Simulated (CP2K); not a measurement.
A run of CP2K 2026.2 is set up as follows.

File bitebr_bands.inp:

```
&GLOBAL
  PROJECT bitebr_bands
  RUN_TYPE ENERGY
  PRINT_LEVEL LOW
&END GLOBAL
&FORCE_EVAL
  METHOD QS
  &DFT
    BASIS_SET_FILE_NAME BASIS_MOLOPT_UZH
    POTENTIAL_FILE_NAME POTENTIAL_UZH
    &MGRID
      CUTOFF 675
      REL_CUTOFF 60
      NGRIDS 4
    &END MGRID
    &QS
      METHOD GPW
      EPS_DEFAULT 1.0E-9
    &END QS
    &KPOINTS
      SCHEME MONKHORST-PACK 7 7 4
      GAMMA_CENTERED T
      SYMMETRY T
      SYMMETRY_BACKEND SPGLIB
    &END KPOINTS
    &SCF
      SCF_GUESS ATOMIC
      EPS_SCF 1.0E-6
      MAX_SCF 100
      ADDED_MOS 12
      CHOLESKY OFF
      EPS_EIGVAL 1.0E-7
      &DIAGONALIZATION ON
        ALGORITHM STANDARD
      &END DIAGONALIZATION
      &MIXING ON
        METHOD BROYDEN_MIXING
        ALPHA 0.4
        BETA 1.5
        NBUFFER 8
      &END MIXING
      &SMEAR ON
        METHOD FERMI_DIRAC
        ELECTRONIC_TEMPERATURE 580.23
      &END SMEAR
    &END SCF
    &XC
      &XC_FUNCTIONAL
        &MGGA_X_TB09
        &END MGGA_X_TB09
        &LDA_C_PW
        &END LDA_C_PW
      &END XC_FUNCTIONAL
    &END XC
    &PRINT
      &KPOINTS ON
      &END KPOINTS
      &MULLIKEN ON
      &END MULLIKEN
      &MO ON
        ENERGIES T
        OCCUPATION_NUMBERS T
        &EACH
          QS_SCF 0
        &END EACH
        ADD_LAST NUMERIC
      &END MO
      &BAND_STRUCTURE
        FILE_NAME bands.bs
        ADDED_MOS 6
        &KPOINT_SET
          UNITS B_VECTOR
          NPOINTS 6
          SPECIAL_POINT GAMMA 0.00000000 0.00000000 0.00000000
          SPECIAL_POINT M 0.50000000 0.00000000 0.00000000
          SPECIAL_POINT K 0.33333333 0.33333333 0.00000000
          SPECIAL_POINT GAMMA 0.00000000 0.00000000 0.00000000
          SPECIAL_POINT A 0.00000000 0.00000000 0.50000000
          SPECIAL_POINT L 0.50000000 0.00000000 0.50000000
          SPECIAL_POINT H 0.33333333 0.33333333 0.50000000
          SPECIAL_POINT A 0.00000000 0.00000000 0.50000000
        &END KPOINT_SET
        &KPOINT_SET
          UNITS B_VECTOR
          NPOINTS 6
          SPECIAL_POINT L 0.50000000 0.00000000 0.50000000
          SPECIAL_POINT M 0.50000000 0.00000000 0.00000000
        &END KPOINT_SET
        &KPOINT_SET
          UNITS B_VECTOR
          NPOINTS 6
          SPECIAL_POINT K 0.33333333 0.33333333 0.00000000
          SPECIAL_POINT H 0.33333333 0.33333333 0.50000000
        &END KPOINT_SET
      &END BAND_STRUCTURE
    &END PRINT
  &END DFT
  &SUBSYS
    &CELL
      A 4.3096251506 0.0000000000 0.0000000000
      B -2.1548125753 3.7322448612 0.0000000000
      C 0.0000000000 0.0000000000 6.8077732200
      PERIODIC XYZ
    &END CELL
    &COORD
      SCALED
      Bi  0.0000000000 0.0000000000 0.0061479500
      Te  0.3333333333 0.6666666667 0.2609319900
      Br  0.6666666667 0.3333333333 0.7329200600
    &END COORD
    &KIND Bi
      BASIS_SET TZVP-MOLOPT-PBE-GTH-q5
      POTENTIAL GTH-PBE-q5
    &END KIND
    &KIND Te
      BASIS_SET TZVP-MOLOPT-PBE-GTH-q6
      POTENTIAL GTH-PBE-q6
    &END KIND
    &KIND Br
      BASIS_SET TZVP-MOLOPT-PBE-GTH-q7
      POTENTIAL GTH-PBE-q7
    &END KIND
    &PRINT
      &ATOMIC_COORDINATES ON
      &END ATOMIC_COORDINATES
      &CELL ON
      &END CELL
    &END PRINT
  &END SUBSYS
  &PRINT
    &FORCES ON
    &END FORCES
  &END PRINT
&END FORCE_EVAL
```

Potentials or basis: POTENTIAL_UZH Bi GTH-PBE-q5, Te GTH-PBE-q6, Br GTH-PBE-q7; TZVP-MOLOPT-PBE-GTH basis.

Launch:

```sh
$ OMP_NUM_THREADS=1 cp2k.psmp -i bitebr_bands.inp -o bitebr_bands.out
```

**Question.** What does it give for the band gap on the k mesh?

**Answer.** 1.55 eV, direct.

**Question.** What does it give for the Mulliken charges?

**Answer.** Bi +0.75; Te -0.25; Br -0.50 e.

**Question.** Estimate the band gap along the path.

**Answer.** 1.53 eV, indirect (least direct gap 1.55 eV).

Levels at the corners of the path, in eV from the valence-band top:
```
point  band 5  band 6  band 7  band 8  band 9  band 10  band 11  band 12  band 13  band 14
    Γ   -2.00   -2.00   -0.67   -0.66   -0.66     1.85     2.64     2.64     7.15     8.62
    M   -3.18   -2.86   -2.03   -1.14   -0.69     2.21     3.27     4.24     6.02     9.93
    K   -3.29   -3.28   -2.22   -1.74   -1.07     3.51     4.25     4.25     8.08     8.51
    Γ   -2.00   -2.00   -0.67   -0.66   -0.66     1.85     2.64     2.64     7.15     8.62
    A   -2.01   -2.01   -0.59   -0.59   -0.03     1.53     2.44     2.44     7.56     8.71
    L   -2.74   -2.72   -1.49   -1.41   -1.23     2.80     3.17     3.71     6.67     9.72
    H   -3.68   -3.54   -1.46   -0.96   -0.53     2.49     3.39     3.83     8.59     9.14
    A   -2.01   -2.01   -0.59   -0.59   -0.03     1.53     2.44     2.44     7.56     8.71
    L   -2.74   -2.72   -1.49   -1.41   -1.23     2.80     3.17     3.71     6.67     9.72
    M   -3.18   -2.86   -2.03   -1.14   -0.69     2.21     3.27     4.24     6.02     9.93
    K   -3.29   -3.28   -2.22   -1.74   -1.07     3.51     4.25     4.25     8.08     8.51
    H   -3.68   -3.54   -1.46   -0.96   -0.53     2.49     3.39     3.83     8.59     9.14
```

Caveat: this is a model potential without an energy functional, so only levels have meaning; spin-orbit coupling is left out, which as a rule narrows the gap of such compounds by several tenths of an eV; the basis of atomic orbitals isn't converged, which shifts pressures, moduli and gaps.

**The experiment to reproduce.**

“Strongly spin-orbit coupled two-dimensional electron gas emerging near the surface of polar semiconductors”, 2012, arxiv:1212.1552 quotes, for a bulk crystal of BiTeBr: band gap 0.6 eV (optical).

A measured gap of BiTeBr is 0.6 eV (optical; quoted in “Strongly spin-orbit coupled two-dimensional electron gas emerging near the surface of polar semiconductors”, 2012, arxiv:1212.1552); the calculated 1.53 eV misses it by +0.93 eV. Spin-orbit coupling on Bi, Br, Te is left out. The value is that of TB-mBJ in an atomic basis (POTENTIAL_UZH Bi GTH-PBE-q5, Te GTH-PBE-q6, Br GTH-PBE-q7; TZVP-MOLOPT-PBE-GTH basis), whose error adds to the functional's,, without temperature or zero-point motion. The cell is a database's relaxed one, not the measured one, which moves gaps too.

The TB-mBJ band structure behind this (3 atoms in its input) took 2.2 min (wall time) on one thread of Arm Neoverse V1. The host was shared, so the time is rough.
